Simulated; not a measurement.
**ZnNi: do energies and stresses tell the same story?**

These are results of DFT PBEsol, scalar-relativistic, plane waves, PAW, not measurements.

Plane waves to 420 eV, a k mesh through Γ of 16×16×14 on the computed 2-atom cell and Gaussian smearing (0.10 eV); no spin polarisation.

Relaxed cell: P4/mmm, a = 2.669 Å, b = 2.669 Å, c = 3.221 Å, α = 90.00°, β = 90.00°, γ = 90.00°, 2 atoms in the primitive cell. Whether it is the stable form of this composition wasn't checked.

Energies at zero smearing and pressures from the stress tensor, at volumes with shape and atoms relaxed:
| V (Å³/atom) | E − E(first) (meV/atom) | P (GPa) |
| --- | --- | --- |
| 10.779 | 0.00 | 12.37 |
| 11.123 | -19.07 | 5.63 |
| 11.468 | -24.86 | -0.03 |
| 11.812 | -19.52 | -4.77 |
| 12.156 | -4.84 | -8.75 |

Check P = −dE/dV between neighbouring volumes, and get the bulk modulus from the pressures alone.

With 1 eV/Å³ = 160.2 GPa:
```tsv
middle V (Å³/atom)	−ΔE/ΔV (GPa)	mean P (GPa)
10.951	8.880	9.001
11.295	2.698	2.803
11.640	-2.489	-2.397
11.984	-6.834	-6.758
```

The two differ by 0.12 GPa at most. The mean of two end pressures misses the average over a step by about ΔV² P″/12, up to 0.10 GPa here; with that taken off 0.02 GPa remains. Around V = 11.468 Å³/atom, the two neighbours give B = −V ΔP/ΔV = 11.468 × 10.40 / 0.688 = 173.3 GPa, against B0 = 172.6 GPa from the Birch–Murnaghan fit of the energies.

A ferromagnetic start lost its moments in a first run, so spin was left out; other magnetic orders weren't tried.

Wall-clock times with 2 atoms in the input, where recorded: PBEsol fixed-volume relaxation (7 runs), 9.3 to 26 s each; PBEsol cell relaxation, 35 s; PBEsol single point, 47 s. They ran on one thread of various Arm Neoverse and Intel Xeon processors. Launch command: `dft run input.yaml --threads 1 --pin off --max-ram 2560MiB --backend cpu --events-out ev --progress --plain --runs-dir out`. Each time covers all that its run computed. The hosts were shared, and the program was a development build.
